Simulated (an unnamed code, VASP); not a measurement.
# NiH: VASP beside the unnamed code

```xyz
2
Lattice="0.0000 1.8138 1.8138 1.8138 0.0000 1.8138 1.8138 1.8138 0.0000" Properties=species:S:1:pos:R:3 pbc="T T T"
Ni    0.0000    0.0000    0.0000
H     1.8138    1.8138    1.8138
```

The cell comes from a database or a generator and needn't be the stable form of this composition.

Alike in both runs: task single point; functional PBEsol; k mesh 11 × 11 × 11; collinear spin.

|  | VASP | unnamed code |
| --- | --- | --- |
| version | VASP 6.6.1 | unnamed code |
| potentials or method | VASP PAW PBE potentials, release 64 (Ni, H), cutoff 520 eV | all-electron (LAPW or listed datasets) |
| occupations | methfessel-paxton of order 1, width 0.1 eV | cold, width 0.1 eV |

```tsv
	VASP	unnamed code	unnamed code less VASP
net moment per atom (μB)	0.00	0.00	0.000
```

The unnamed code ran all-electron here, so the differences hold the error of VASP's frozen core and of both bases. The unnamed code warned: «seeded_moment_not_kept».
